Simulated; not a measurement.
# TiNCl (Pmmn): further runs, part 2 of 3

## (3) Relaxation of cell and atoms, PBE

input.yaml

```yaml
crystal:
  lattice:
    - [3.258, 0.0, 0.0]
    - [0.0, 3.937, 0.0]
    - [0.0, 0.0, 7.803]
  atoms:
    - { symbol: Ti, position: [0.5, 0.0, 0.9] }
    - { symbol: Ti, position: [0.0, 0.5, 0.1] }
    - { symbol: Cl, position: [0.0, 0.0, 0.67] }
    - { symbol: Cl, position: [0.5, 0.5, 0.33] }
    - { symbol: "N", position: [0.0, 0.0, 0.05] }
    - { symbol: "N", position: [0.5, 0.5, 0.95] }
hamiltonian:
  xc: pbe
  pseudopotentials: { kind: paw }
kpoints:
  mp_grid: { grid: [8, 7, 4] }
scf:
  occupations: { method: fermi_dirac, width: 0.05 }
output:
  forces: true
  stress: true
  eigenvalues: true
relax:
  f_tol: 0.01
  max_steps: 40
  cell: { stress_tol: 0.05 }
```

Potentials or basis: built-in PAW.

Run with:

```bash
> dft run input.yaml --threads 2 --pin off --max-ram 5632MiB --backend cpu --events-out ev --progress --plain --runs-dir out
```

Standard output:

```text
Warning: RAYON_NUM_THREADS=2 ignored (pool sized by the plan → 2); use --threads N
Engine: dft, x86_64-unknown-linux-gnu
Pseudopotentials: kind: paw
Pseudopotential: Ti, paw, valence charge 12, recommended cutoff 420 eV (normal), Ti.paw
Pseudopotential: Cl, paw, valence charge 7, recommended cutoff 420 eV (normal), Cl.paw
Pseudopotential: N, paw, valence charge 5, recommended cutoff 420 eV (normal), N.paw
Functional definition: PBE
  parameter kappa = 0.804
  parameter beta = 0.06672455060314922
  exchange = pbe_x(kappa = kappa, mu = beta*pi^2/3)
  correlation = pbe_c(beta = beta)
Crystal: 6 atoms, lattice volume = 100.087 Å³
Basis set: ecut = 420 eV, 1977 PW (Γ), exchange–correlation on 48×54×108 points (8 copies of the dense FFT grid, shifted against one another)
Bands: 30, of which v1, the nominal top of the filled ones, is band 24 counted from 1 (23 counted from 0)
Symmetry: 8 space group operations
Space group: Pmmn (ITA 59), of the structure as read, at distance tolerance 4.6e-5 Å
k-points: 60 of 224
Non-local potential: Ti, projectors of the file, l = 0: 3, l = 1: 2, l = 2: 3, l = 3: 1
Non-local potential: Cl, projectors of the file, l = 0: 2, l = 1: 2, l = 2: 2
Non-local potential: N, projectors of the file, l = 0: 2, l = 1: 2, l = 2: 1
PAW form: soft (Blöchl's): semilocal exchange-correlation on the pseudo side does not see the compensation charge
PAW one-centre angular grid: Ti, 590 points (default); XC on 64 Gauss nodes
PAW one-centre angular grid: Cl, 110 points (default); XC on 64 Gauss nodes
PAW one-centre angular grid: N, 110 points (default); XC on 64 Gauss nodes
Initial density: superposition of atomic densities (neutral atoms: chi_scale 0, normalization atom), corrected by the library's trained network
Initial wavefunctions: pseudopotential atomic-orbital guess
Functional: x = pbe(κ = 0.804, μ = 0.2195149727645171), c = pbe(β = 0.06672455060314922)
SCF iter   1: F=—  HF=-7935.590421 eV  |F-HF|=—  |Δ(HF+E_count)|=         —  Δρ=3.48e-3  dr2=1.21e-2  ethr=1.77e-3  ⟨swp⟩=6.0  Hψ=7791  notcnv=0
preconditioner: auto → Resta (q_TF=auto, 2.414 Å⁻¹)  ε∞=7.7  [insulator: Δε(μ)=0.670 eV  Ē_g=8.089 eV  σ=0.050 eV  W_gap=1.00  n_scr=20 (ndim 8)  ℏωp=21.0 eV  f_vac=0.109  D(μ)=0.00/eV (n_scr^D=0)  ε∞_Penn≈7.7]
SCF iter   2: F=—  HF=-7935.590407 eV  |F-HF|=—  |Δ(HF+E_count)|=   1.43e-5  Δρ=2.10e-3  dr2=3.41e-3  ethr=2.52e-5  ⟨swp⟩=2.0  Hψ=3361  notcnv=0  defer=42
SCF iter   3: F=—  HF=-7935.590331 eV  |F-HF|=—  |Δ(HF+E_count)|=   7.54e-5  Δρ=1.02e-3  dr2=6.76e-4  ethr=7.11e-6  ⟨swp⟩=2.0  Hψ=2482  notcnv=0  defer=42
SCF iter   4: F=—  HF=-7935.590601 eV  |F-HF|=—  |Δ(HF+E_count)|=   2.70e-4  Δρ=3.57e-4  dr2=1.17e-4  ethr=1.41e-6  ⟨swp⟩=2.2  Hψ=2279  notcnv=0  defer=42
SCF iter   5: F=—  HF=-7935.590651 eV  |F-HF|=—  |Δ(HF+E_count)|=   5.01e-5  Δρ=6.92e-5  dr2=8.87e-6  ethr=2.43e-7  ⟨swp⟩=2.0  Hψ=2382  notcnv=0  defer=42
SCF iter   6: F=—  HF=-7935.590629 eV  |F-HF|=—  |Δ(HF+E_count)|=   2.21e-5  Δρ=1.39e-5  dr2=3.98e-7  ethr=1.85e-8  ⟨swp⟩=2.0  Hψ=2564  notcnv=0  defer=42
SCF iter   7: F=-7935.590629 eV  HF=-7935.590629 eV  |F-HF|=1.18e-8  |Δ(HF+E_count)|=   1.82e-7  Δρ=4.04e-6  dr2=2.29e-8  ethr=2.08e-10  ⟨swp⟩=7.7  Hψ=7705  notcnv=0
SCF 1 converged in 7 iterations: F = -7935.590629 eV  dr2 = 2.29e-8
relax step   1: F+E_penalty+E_count = -7935.59062897 eV  Δ(F+E_penalty+E_count) = +0.000e0 eV  max|allowed force component| = 5.209e-1 eV/Å  Δτ_max = 0.0000 Å  P = +2.447 GPa  Ω = 100.087 Å³  (7 SCF iters, dr2 threshold 1.00e-7 eV, accepted)
Crystal: 6 atoms, lattice volume = 106.104 Å³
Basis set: ecut = 420 eV, 2089 PW (Γ), exchange–correlation on 48×54×108 points (8 copies of the dense FFT grid, shifted against one another)
Initial density: handed on by an earlier stage of this run
Initial wavefunctions: those handed on with the density
iter 1 solved again at ethr=9.44e-4 eV; its pass at ethr=3.10e-3 eV (dr2=4.53e-1 eV) is discarded
[... 233 lines left out ...]
SCF iter   5: F=—  HF=-7935.667972 eV  |F-HF|=—  |Δ(HF+E_count)|=   1.21e-8  Δρ=2.24e-7  dr2=6.90e-11  ethr=1.00e-12  ⟨swp⟩=5.6  Hψ=7381  notcnv=0
SCF iter   6: F=-7935.667972 eV  HF=-7935.667972 eV  |F-HF|=2.09e-11  |Δ(HF+E_count)|=  2.18e-10  Δρ=1.00e-7  dr2=1.98e-11  ethr=1.00e-12  ⟨swp⟩=4.3  Hψ=5721  notcnv=0
SCF 19 converged in 6 iterations: F = -7935.667972 eV  dr2 = 1.98e-11
relax step  19: F+E_penalty+E_count = -7935.66797238 eV  Δ(F+E_penalty+E_count) = -1.015e-3 eV  max|allowed force component| = 6.080e-4 eV/Å  Δτ_max = 0.0000 Å  P = +0.004 GPa  Ω = 115.381 Å³  stress off target by 1.77e-2 GPa  SCF on the basis re-selected at this cell (its energy is not comparable with the rows above)  (6 SCF iters)
basis re-selected at this cell: Δ(F+E_penalty+E_count) = -1.015e-3 eV, ΔP = +0.001 GPa vs the last step (what re-selecting the basis moved, of the pressure what is left beyond the Pulay correction that the steps carried, after the strain that the cell walked since its last selection, with what the two solves' SCF thresholds leave and, on support functions, any second-order correction that the steps lacked; it is no measure of the basis error at this ecutwfc). This SCF's stress stands 1.77e-2 GPa from its target on what of the cell is left free (relax.cell.stress_tol is 5.00e-2 GPa) and its largest allowed force component is 6.08e-4 eV/Å (relax.f_tol is 1.00e-2 eV/Å): within both
SCF converged after 6 iterations
Free energy (F): -7935.667972 eV
Harris-Foulkes:  -7935.667972 eV  (|F-HF|=2.09e-11)
Internal energy: -7935.667910 eV  (E = F + TS)
E sigma→0 (E₀):  -7935.667941 eV
Entropy (-TS):   -0.000063 eV (-0.010 meV/atom)
Fermi energy:    5.106748 eV
--- Per-component energies (eV) ---
  E_band       = -586.122873
  E_kinetic    = 1127.537433
  E_local      = -6632.093081  (includes V_loc(G=0)·N_el)
  E_nonlocal   = 156.871136
  E_hartree    = 2885.898493
  E_xc         = -531.169875
  E_vxc        = -643.036577  (∫ρ·V_xc dr)
  E_paw        = -3664.038295  (= ΣΔE_a)
  E_vpaw       = -367.199305  (= ΣTr[D̂ρ^β])
  E_aug_tail   = 0.000677  (compensation charges beyond the density's cutoff)
  E_ewald      = -1278.674397
  E_smearing   = -0.000063  (= −TS)
  E_closure    = -0.000000  (closes the sum)
  Σ components = -7935.667972   (vs F -7935.667972, Δ=0.00e0)
--- Forces (eV/Å), atoms counted from 1 ---
  atom   1  Ti    -0.00000000     0.00000000    -0.00060661
  atom   2  Ti     0.00000000    -0.00000000     0.00060661
  atom   3  Cl     0.00000000     0.00000000    -0.00035732
  atom   4  Cl    -0.00000000    -0.00000000     0.00035732
  atom   5  N     -0.00000000    -0.00000000     0.00060798
  atom   6  N      0.00000000     0.00000000    -0.00060798
  max |Σ_I F_I| component: 1.08e-19 eV/Å
--- Stress (GPa, compression-positive) ---
       -0.003485      -0.000000      -0.000000
       -0.000000      -0.001943      -0.000000
       -0.000000      -0.000000       0.017693
  P = ⅓ Tr σ = 0.0041 GPa (0.041 kbar)
--- Band table (eV; the first three rows and the last of 60) ---
  k-point 0: bands = ["-52.5162", "-52.4480", "-28.8650", "-28.8439", "-28.7220", "-28.7214", "-28.6036", "-28.5761", "-10.3837", "-9.9269", "-9.2940", "-8.3949", "-0.1122", "0.4060", "0.8420", "0.8505", "1.9371", "2.2826", "2.5422", "2.5593", "2.8572", "3.0785", "3.9285", "4.8075", "5.4061", "6.5793", "6.9009", "7.1252", "7.1845", "7.7179"]
  k-point 1: bands = ["-52.5162", "-52.4480", "-28.8650", "-28.8439", "-28.7220", "-28.7214", "-28.6036", "-28.5761", "-10.3759", "-9.9431", "-9.2847", "-8.3951", "-0.1551", "0.4061", "0.8424", "0.9251", "1.9340", "2.3383", "2.5093", "2.5934", "2.7504", "3.0884", "3.9201", "4.8075", "5.4061", "6.5798", "6.8916", "7.1252", "7.1741", "7.7269"]
  k-point 2: bands = ["-52.5162", "-52.4480", "-28.8650", "-28.8439", "-28.7220", "-28.7214", "-28.6036", "-28.5761", "-10.3677", "-9.9595", "-9.2757", "-8.3955", "-0.1933", "0.4061", "0.8426", "0.9961", "1.9308", "2.4790", "2.4931", "2.5578", "2.6108", "3.0985", "3.9114", "4.8074", "5.4061", "6.5802", "6.8825", "7.1252", "7.1644", "7.7356"]
  k-point 59: bands = ["-52.4697", "-52.4697", "-28.9413", "-28.9413", "-28.7640", "-28.7640", "-28.6162", "-28.6162", "-9.4428", "-9.4428", "-8.2355", "-8.2355", "-0.6297", "-0.6297", "0.6777", "0.6777", "1.4691", "1.4691", "1.7626", "1.7626", "2.5819", "2.5819", "2.8783", "2.8783", "6.7391", "6.7391", "6.9102", "6.9102", "7.7497", "7.7497"]
--- Relaxed structure (15 steps of the walk, 14 accepted, 4 SCFs on fresh bases) ---
  F+E_penalty+E_count = -7935.66797238 eV   max|allowed force component| = 6.080e-4 eV/Å   (the final SCF, on the basis selected at the relaxed cell)
  cell:  # Å, volume = 115.3808 Å³
    - [3.2753427517118605, -2.660660340863481e-34, 3.0428708451425935e-34]
    - [-3.215168742166827e-34, 3.956575065913774, 8.086404558671965e-33]
    - [1.3756787229495258e-33, 1.6026978605871817e-32, 8.903430451604192]
  atoms:
    - { symbol: Ti, position: [0.5, -6.842277657836021e-49, 0.9135086935181085] }
    - { symbol: Ti, position: [-1.3079048161543563e-33, 0.5, 0.0864913064818914] }
    - { symbol: Cl, position: [7.0199551075510035e-34, 3.4211388289180104e-49, 0.7063197487464671] }
    - { symbol: Cl, position: [0.5, 0.5, 0.2936802512535324] }
    - { symbol: N, position: [7.721586114196728e-34, 2.1382117680737565e-50, 0.04209583169572385] }
    - { symbol: N, position: [0.5, 0.5, 0.957904168304276] }
```

Wall time 6 min (2 threads of Intel Xeon at 2.50GHz (Skylake/Cascade Lake), shared host); peak memory 0.52 GiB.

Results:

```
Free energy                            : -7935.6680 eV
Relaxed volume                         : 19.23 Å³/atom
Relaxed cell                           : a = 3.275 Å, b = 3.957 Å, c = 8.903 Å, α = 90.00°, β = 90.00°, γ = 90.00°
Space group after relaxing (to 0.05 Å) : Pmmn (No. 59)
Energy gained by relaxing              : 12.9 meV/atom
Ionic steps                            : 18
Pressure after relaxing                : 0.0 GPa
Band gap on the k mesh                 : 0.60 eV, direct
```

The path:
| step | energy change (eV) | largest force (eV/Å) | volume (Å³) |
| --- | --- | --- | --- |
| 1 | 0.0000 | 0.5209 | 100.09 |
| 2 | -0.0477 | 0.1512 | 106.10 |
| 3 | -0.0510 | 0.1043 | 107.24 |
| 4 | -0.0521 | 0.0240 | 107.89 |
| 5 | -0.0521 | 0.0111 | 108.06 |
| 6 | -0.0521 | 0.0005 | 108.08 |
| 7 | -0.0693 | 0.0013 | 108.08 |
| 8 | -0.0710 | 0.0042 | 109.85 |
| 9 | -0.0701 | 0.0111 | 111.98 |
| 10 | -0.0698 | 0.0027 | 112.22 |
| 11 | -0.0695 | 0.0019 | 112.47 |
| 12 | -0.0762 | 0.0020 | 112.47 |
| 13 | -0.0758 | 0.0028 | 113.37 |
| 14 | -0.0747 | 0.0027 | 114.46 |
| 15 | -0.0772 | 0.0026 | 114.46 |
| 16 | -0.0769 | 0.0015 | 114.84 |
| 17 | -0.0763 | 0.0007 | 115.38 |
| 18 | -0.0773 | 0.0006 | 115.38 |

Final structure:
```
Ti Cl N
1.0
     3.27534    0.00000    0.00000
     0.00000    3.95658    0.00000
     0.00000    0.00000    8.90343
Ti Cl N
2 2 2
Direct
  0.50000 0.00000 0.91351
  0.00000 0.50000 0.08649
  0.00000 0.00000 0.70632
  0.50000 0.50000 0.29368
  0.00000 0.00000 0.04210
  0.50000 0.50000 0.95790
```

Caveat: the volume moved by over 15 %; odd divisions of the mesh miss points on the zone boundary, where band edges often lie, so the gap on the mesh can be too wide; the plane-wave basis is chosen anew once the cell has moved, so the energies of steps on either side of that aren't comparable; this functional lacks dispersion, which binds the layers, so the pressure and a relaxed spacing across them are unreliable, and here the layers came unbound.

## (4) Relaxation of cell and atoms, PBEsol

Edit input.yaml of step 3 so:

```diff
@@ -13,3 +13,3 @@
 hamiltonian:
-  xc: pbe
+  xc: pbesol
   pseudopotentials: { kind: paw }
@@ -23,2 +23,6 @@
   eigenvalues: true
+  write_density: true
+  write_potential: true
+  elf: true
+  volumetric_format: npy
 relax:
```

Potentials or basis: built-in PAW.

Run with:

```bash
> dft run input.yaml --threads 2 --pin off --max-ram 5632MiB --backend cpu --events-out ev --progress --plain --runs-dir out
```

Standard output:

```text
Warning: RAYON_NUM_THREADS=2 ignored (pool sized by the plan → 2); use --threads N
[... 5 set-up lines as earlier in the session ...]
Functional definition: PBEsol
  exchange = pbesol_x
  correlation = pbesol_c
Crystal: 6 atoms, lattice volume = 100.087 Å³
Basis set: ecut = 420 eV, 1977 PW (Γ), exchange–correlation on 48×54×108 points (8 copies of the dense FFT grid, shifted against one another)
Bands: 30, of which v1, the nominal top of the filled ones, is band 24 counted from 1 (23 counted from 0)
[... 2 set-up lines as earlier in the session ...]
k-points: 60 of 224
[... 2 set-up lines as earlier in the session ...]
[... 157 lines left out ...]
  atom   6  N      0.00000000    -0.00000000     0.00204742
  max |Σ_I F_I| component: 0.00e0 eV/Å
--- Stress (GPa, compression-positive) ---
       -0.009312       0.000000       0.000000
        0.000000      -0.014335      -0.000000
        0.000000      -0.000000       0.047112
  P = ⅓ Tr σ = 0.0078 GPa (0.078 kbar)
--- Band table (eV; the first three rows and the last of 60) ---
  k-point 0: bands = ["-51.0548", "-50.9740", "-27.5312", "-27.5266", "-27.3877", "-27.3689", "-27.2487", "-27.2222", "-9.4049", "-8.8619", "-8.2111", "-7.3094", "0.8589", "1.4568", "1.7380", "1.8962", "2.9750", "3.2431", "3.5115", "3.6009", "4.0749", "4.1629", "5.0963", "5.9741", "6.5013", "7.7614", "8.0820", "8.2917", "8.3379", "8.8980"]
  k-point 1: bands = ["-51.0548", "-50.9740", "-27.5312", "-27.5266", "-27.3877", "-27.3689", "-27.2487", "-27.2222", "-9.3785", "-8.9180", "-8.1785", "-7.3104", "0.7591", "1.4568", "1.8976", "1.9031", "2.9634", "3.3060", "3.4667", "3.6499", "3.9065", "4.1977", "5.0673", "5.9739", "6.5013", "7.7605", "8.0529", "8.2790", "8.3378", "8.9246"]
  k-point 2: bands = ["-51.0548", "-50.9740", "-27.5312", "-27.5266", "-27.3877", "-27.3689", "-27.2487", "-27.2222", "-9.3462", "-8.9769", "-8.1490", "-7.3114", "0.6801", "1.4567", "1.8989", "2.0518", "2.9520", "3.4387", "3.4917", "3.6114", "3.6820", "4.2344", "5.0361", "5.9738", "6.5013", "7.7594", "8.0254", "8.2684", "8.3378", "8.9496"]
  k-point 59: bands = ["-50.9991", "-50.9991", "-27.6429", "-27.6429", "-27.4149", "-27.4149", "-27.2665", "-27.2665", "-8.3692", "-8.3692", "-7.0660", "-7.0660", "0.3065", "0.3065", "1.6101", "1.6101", "2.4723", "2.4723", "2.7371", "2.7371", "3.5724", "3.5724", "3.9600", "3.9600", "7.9785", "7.9785", "8.1347", "8.1347", "8.9750", "8.9750"]
--- Relaxed structure (7 steps of the walk, 7 accepted, 2 SCFs on fresh bases) ---
  F+E_penalty+E_count = -7836.17945133 eV   max|allowed force component| = 2.047e-3 eV/Å   (the final SCF, on the basis selected at the relaxed cell)
  cell:  # Å, volume = 104.3215 Å³
    - [3.234502276958159, 2.702893044686711e-34, 1.7906802174142034e-33]
    - [3.266203166645666e-34, 3.923123041627559, -5.307580145799207e-34]
    - [6.0385882434826014e-33, -1.0519443199814887e-33, 8.221187109773878]
  atoms:
    - { symbol: Ti, position: [0.5, -4.276423536147513e-50, 0.9074435232510294] }
    - { symbol: Ti, position: [-5.732794616067613e-34, 0.4999999999999999, 0.09255647674897037] }
    - { symbol: Cl, position: [-1.4470590431476773e-34, -2.1382117680737565e-50, 0.6858208635426004] }
    - { symbol: Cl, position: [0.5, 0.4999999999999999, 0.3141791364573995] }
    - { symbol: N, position: [8.195893428494945e-34, -2.6727647100921956e-51, 0.046779626591043955] }
    - { symbol: N, position: [0.5, 0.4999999999999999, 0.9532203734089556] }
```

rho_z.tsv:

```text
# z_ang	rho[e/angstrom^3]
# format = dft-planar-average/11
# lattice	3.234502277	0.000000000	0.000000000
# lattice	0.000000000	3.923123042	-0.000000000
# lattice	0.000000000	-0.000000000	8.221187110
# sites	6
# site	22	1.617251138	-0.000000000	7.460262996
# site	22	-0.000000000	1.961561521	0.760924114
# site	17	0.000000000	-0.000000000	5.638261643
# site	17	1.617251138	1.961561521	2.582925467
# site	7	0.000000000	-0.000000000	0.384584063
# site	7	1.617251138	1.961561521	7.836603047
0.000000	7.932200e-1
0.137020	8.370976e-1
0.274040	9.527369e-1
0.411059	1.093446e0
0.548079	1.193501e0
0.685099	1.202892e0
[... 52 lines left out ...]
7.947148	9.527369e-1
8.084167	8.370976e-1
```

v_z.tsv:

```text
# z_ang	v_es[eV]	v_tot[eV]
# format = dft-planar-average/11
# xc	pbesol
# density_cutoff_ev	1680
# datasets	Ti=:simpson_from_first_knot:soft:shift=-797321	Cl=:simpson_from_first_knot:soft:shift=-342430	N=:simpson_from_first_knot:soft:shift=-194789
# lattice	3.234502277	0.000000000	0.000000000
# lattice	0.000000000	3.923123042	-0.000000000
# lattice	0.000000000	-0.000000000	8.221187110
# sites	6
# site	22	1.617251138	-0.000000000	7.460262996
# site	22	-0.000000000	1.961561521	0.760924114
# site	17	0.000000000	-0.000000000	5.638261643
# site	17	1.617251138	1.961561521	2.582925467
# site	7	0.000000000	-0.000000000	0.384584063
# site	7	1.617251138	1.961561521	7.836603047
0.000000	-5.000709e0	-1.880689e1
0.137020	-5.104725e0	-1.891591e1
0.274040	-5.397167e0	-1.919713e1
0.411059	-5.655381e0	-1.936315e1
0.548079	-5.375968e0	-1.884491e1
0.685099	-4.342253e0	-1.738682e1
[... 52 lines left out ...]
7.947148	-5.397167e0	-1.919713e1
8.084167	-5.104725e0	-1.891591e1
```

Wall time 3 min (2 threads of Intel Xeon at 2.50GHz (Skylake/Cascade Lake), shared host); peak memory 0.51 GiB.

What came out:

- Free energy: -7836.1795 eV
- Relaxed volume: 17.39 Å³/atom
- Relaxed cell: a = 3.235 Å, b = 3.923 Å, c = 8.221 Å, α = 90.00°, β = 90.00°, γ = 90.00°
- Space group after relaxing (to 0.05 Å): Pmmn (No. 59)
- Energy gained by relaxing: 5.6 meV/atom
- Ionic steps: 9
- Pressure after relaxing: 0.0 GPa
- Band gap on the k mesh: 0.53 eV, direct

Forces on the atoms (eV/Å):
```
Ti   0.000  0.000  0.001
Ti   0.000  0.000 -0.001
Cl   0.000  0.000  0.000
Cl   0.000  0.000  0.000
N    0.000  0.000 -0.002
N    0.000  0.000  0.002
```

Step by step:
```csv
step,energy change (eV),largest force (eV/Å),volume (Å³)
1,0.0000,0.6754,100.09
2,-0.0257,0.1532,100.98
3,-0.0276,0.0332,102.25
4,-0.0278,0.0294,102.49
5,-0.0277,0.0053,102.65
6,-0.0324,0.0050,102.65
7,-0.0321,0.0201,103.47
8,-0.0313,0.0019,104.32
9,-0.0336,0.0020,104.32
```

Final structure:
```yaml
crystal:
  lattice:
    - [3.23450, 0.00000, 0.00000]
    - [0.00000, 3.92312, 0.00000]
    - [0.00000, 0.00000, 8.22119]
  atoms:
    - { symbol: Ti, position: [0.50000, 0.00000, 0.90744] }
    - { symbol: Ti, position: [0.00000, 0.50000, 0.09256] }
    - { symbol: Cl, position: [0.00000, 0.00000, 0.68582] }
    - { symbol: Cl, position: [0.50000, 0.50000, 0.31418] }
    - { symbol: N, position: [0.00000, 0.00000, 0.04678] }
    - { symbol: N, position: [0.50000, 0.50000, 0.95322] }
```

Caveat: odd divisions of the mesh miss points on the zone boundary, where band edges often lie, so the gap on the mesh can be too wide; the plane-wave basis is chosen anew once the cell has moved, so the energies of steps on either side of that aren't comparable; this functional lacks dispersion, which binds the layers, so the pressure and a relaxed spacing across them are unreliable; the PAW data sets come from PBE, with cores solved anew for the run's functional, which leaves a small shift of forces and pressure.

(Part 2 of 3 ends here.)
